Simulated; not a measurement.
# Sb7Mo3: properties at the relaxed cell

An exercise on one series of results from a longer session: the logs are not shown, and one member is left open.

Program: an electronic-structure code. Level of theory: DFT PBE, scalar-relativistic, plane waves, PAW. These are calculated values, not measurements.

### The starting structure

Symmetry: Im-3m, No. 229, cubic system. Conventional cell: a = 9.663 Å, b = 9.663 Å, c = 9.663 Å, α = 90.00°, β = 90.00°, γ = 90.00°. Sb (site symmetry -4m2) has 4 Mo at 2.86 Å as nearest neighbours. Around Sb (site symmetry 3m) lie 3 Mo at 2.81 Å and 4 Sb at 2.98 to 3.11 Å. Mo (site symmetry 4mm) is surrounded by 8 Sb at 2.81 to 2.86 Å and 1 Mo at 3.05 Å.

Structure file:

```
Sb Mo
1.0
    -4.83157    4.83157    4.83157
     4.83157   -4.83157    4.83157
     4.83157    4.83157   -4.83157
Sb Mo
14 6
Direct
  0.75000 0.25000 0.50000
  0.50000 0.25000 0.75000
  0.50000 0.75000 0.25000
  0.25000 0.50000 0.75000
  0.75000 0.50000 0.25000
  0.25000 0.75000 0.50000
  0.32170 0.32170 0.32170
  0.00000 0.00000 0.32170
  0.32170 0.00000 0.00000
  0.00000 0.32170 0.00000
  0.67830 0.00000 0.00000
  0.00000 0.67830 0.00000
  0.00000 0.00000 0.67830
  0.67830 0.67830 0.67830
  0.34224 0.34224 0.00000
  0.00000 0.34224 0.34224
  0.00000 0.65776 0.65776
  0.65776 0.00000 0.65776
  0.34224 0.00000 0.34224
  0.65776 0.65776 0.00000
```

It goes back to an entry of the Materials Project.

This cell was relaxed beforehand with the same method: volume 22.56 Å³/atom, gap on the mesh none (metal).

The first run:

File input.yaml:

```yaml
crystal:
  lattice:
    - [-4.7827605366, 4.7827605366, 4.7827605366]
    - [4.7827605366, -4.7827605366, 4.7827605366]
    - [4.7827605366, 4.7827605366, -4.7827605366]
  atoms:
    - { symbol: Sb, position: [0.75, 0.25, 0.5] }
    - { symbol: Sb, position: [0.5, 0.25, 0.75] }
    - { symbol: Sb, position: [0.5, 0.75, 0.25] }
    - { symbol: Sb, position: [0.25, 0.5, 0.75] }
    - { symbol: Sb, position: [0.75, 0.5, 0.25] }
    - { symbol: Sb, position: [0.25, 0.75, 0.5] }
    - { symbol: Sb, position: [0.3217018471, 0.3217018471, 0.3217018471] }
    - { symbol: Sb, position: [0.0, 0.0, 0.3217018471] }
    - { symbol: Sb, position: [0.3217018471, 0.0, 0.0] }
    - { symbol: Sb, position: [0.0, 0.3217018471, 0.0] }
    - { symbol: Sb, position: [0.6782981529, 0.0, 0.0] }
    - { symbol: Sb, position: [0.0, 0.6782981529, 0.0] }
    - { symbol: Sb, position: [0.0, 0.0, 0.6782981529] }
    - { symbol: Sb, position: [0.6782981529, 0.6782981529, 0.6782981529] }
    - { symbol: Mo, position: [0.3422353646, 0.3422353646, 0.0] }
    - { symbol: Mo, position: [0.0, 0.3422353646, 0.3422353646] }
    - { symbol: Mo, position: [0.0, 0.6577646354, 0.6577646354] }
    - { symbol: Mo, position: [0.6577646354, 0.0, 0.6577646354] }
    - { symbol: Mo, position: [0.3422353646, 0.0, 0.3422353646] }
    - { symbol: Mo, position: [0.6577646354, 0.6577646354, 0.0] }
basis:
  ecutwfc: 420
kpoints:
  mp_grid: { grid: [6, 6, 6] }
hamiltonian:
  xc: pbe
scf:
  occupations: { method: gaussian, width: 0.1 }
output:
  forces: true
  stress: true
  eigenvalues: true
relax:
  adjacent_minimum: "off"
  f_tol: 0.01
  max_steps: 30
```

The run is started by

```sh
$ dft run input.yaml --threads 8 --pin off --max-ram 22528MiB --backend cpu --events-out ev --progress --plain --runs-dir out
```

Steps of the session up to this table: The cell scaled to 0.97 of its volume; The cell scaled to 1.03 of its volume; Point at V/V0 = 0.94; The cell scaled to 1.06 of its volume; Volume × 0.91; Point at V/V0 = 1.10; Point at V/V0 = 0.88.

One table of the session follows, with a row left open; its other results are not shown here.

It belongs to the step «Fit of the equation of state». 

| volume (Å³/atom) | energy above the lowest point (meV/atom) | pressure (GPa) |
| --- | --- | --- |
| 19.851 | 139.3 | 18.63 |
| 20.527 | 73.5 | 12.70 |
| 21.204 | ? | ? |
| 21.881 | 7.2 | 3.52 |
| 22.558 | 0.0 | 0.00 |
| 23.234 | 6.4 | -2.95 |
| 23.911 | 24.2 | -5.43 |
| 24.813 | 62.6 | -8.11 |

Estimate the missing values for volume (Å³/atom) = 21.204.

Worked estimate for «energy above the lowest point (meV/atom)». A straight line through the neighbours (20.527, 73.5) and (21.881, 7.2) gives 73.5 + (7.2 − 73.5) × (21.204 − 20.527) / (21.881 − 20.527) = 40.4; a parabola fitted to 4 rows on both sides gives 30.6.

The run gave: energy above the lowest point (meV/atom): 30.7; pressure (GPa): 7.71. In «energy above the lowest point (meV/atom)» the line misses by +9.7 and the parabola by -0.1.

To keep in mind: Warnings in the runs' records: stress scf threshold loose.

Wall time of the runs with 20 atoms in the input, where recorded: PBE relaxation (7 runs), 24 to 48 s each on 8 threads of Intel Xeon Platinum 8488C (Sapphire Rapids); PBE cell relaxation, 4.2 min on 8 threads of Intel Xeon at 2.5 GHz (Skylake/Cascade Lake). Each time covers all that its run computed. The hosts were shared with other jobs. The program was a development build.
